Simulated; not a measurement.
## What moves the field gradients of LuPO4?

Cell of run 1: a structure deposited in the COD (listed for 673 K).

Space group I4_1/amd:1 (No. 141); a = 6.8050, c = 5.9725 Å.

| site | Wyckoff | site symmetry | x | y | z |
| --- | --- | --- | --- | --- | --- |
| Lu | 4a | -4m2 | 0.0000 | 0.5000 | 0.2500 |
| P | 4b | -4m2 | 0.0000 | 0.0000 | 0.5000 |
| O | 16h | .m. | 0.0000 | 0.1775 | 0.3424 |

One atom of each set is listed; the run and its k-mesh use a cell of 12 atoms with edges of 5.66, 5.66, 5.66 Å.

Relaxed positions (PBE, cell held):

Lu (0.0000, 0.5000, 0.2500)
P (0.0000, 0.0000, 0.5000)
O (0.0000, 0.1773, 0.3371)

All runs are DFT with the program (plane waves and PAW, scalar-relativistic unless spin–orbit coupling is named, Γ-centred meshes, Fermi–Dirac smearing where given) in this cell.

Run 1: PBE, gradients read without the response of the cores, atoms as given; 420 eV, 5×5×5 k-points, smearing 0.02 eV.
Run 2: PBE, gradients read without the response of the cores, atoms relaxed; 420 eV, 5×5×5 k-points, smearing 0.02 eV.
Run 3: r2SCAN, gradients read without the response of the cores, at the relaxed atoms; 500 eV, 5×5×5 k-points, smearing 0.02 eV.
Run 4: PBE with spin–orbit coupling, gradients read without the response of the cores, at the relaxed atoms; 420 eV, 5×5×5 k-points, smearing 0.02 eV.

```json
{"run": "1", "Lu V_zz (η)": "-1.72 (0.00)", "P V_zz (η)": "-0.52 (0.00)", "O V_zz (η)": "9.04 (0.29)"}
{"run": "2", "Lu V_zz (η)": "?", "P V_zz (η)": "?", "O V_zz (η)": "?"}
{"run": "3", "Lu V_zz (η)": "-2.67 (0.00)", "P V_zz (η)": "-0.99 (0.00)", "O V_zz (η)": "9.75 (0.18)"}
{"run": "4", "Lu V_zz (η)": "-3.38 (0.00)", "P V_zz (η)": "-0.80 (0.00)", "O V_zz (η)": "9.55 (0.22)"}
```

V_zz in 10²¹ V/m².

Question: Estimate the row of run 2.

Answer: Lu: -3.27 (0.00); P: -0.81 (0.00); O: 9.55 (0.21). It lies nearest to run 4, from whose tensors on these sites it differs by 0.11 at most (largest principal value of the difference, on Lu). Taken one at a time, the positions of the atoms (as given or relaxed) move the tensors on these sites by up to 1.54 (largest principal value of the change, on Lu), the functional (r2SCAN with its higher cutoff) by 0.59 (Lu), spin–orbit coupling by 0.11 (Lu).

In runs 1, 3 the atoms aren't at the calculated equilibrium (largest force 1.1, 0.50 eV/Å). The cell isn't the equilibrium one in run 1 (calculated pressure 6 GPa), and the entry's cell may itself be off.

Time and hardware: 4 timed runs behind this (inputs of 12 atoms) took 12 to 82 s of wall time each, on one thread of Intel Xeon Platinum 8375C (Ice Lake). Launch command: `dft run input.yaml --threads 1 --pin off --max-ram 3072MiB --backend cpu --events-out ev --progress --plain --runs-dir out`. The hosts were shared, and the program was a development build.
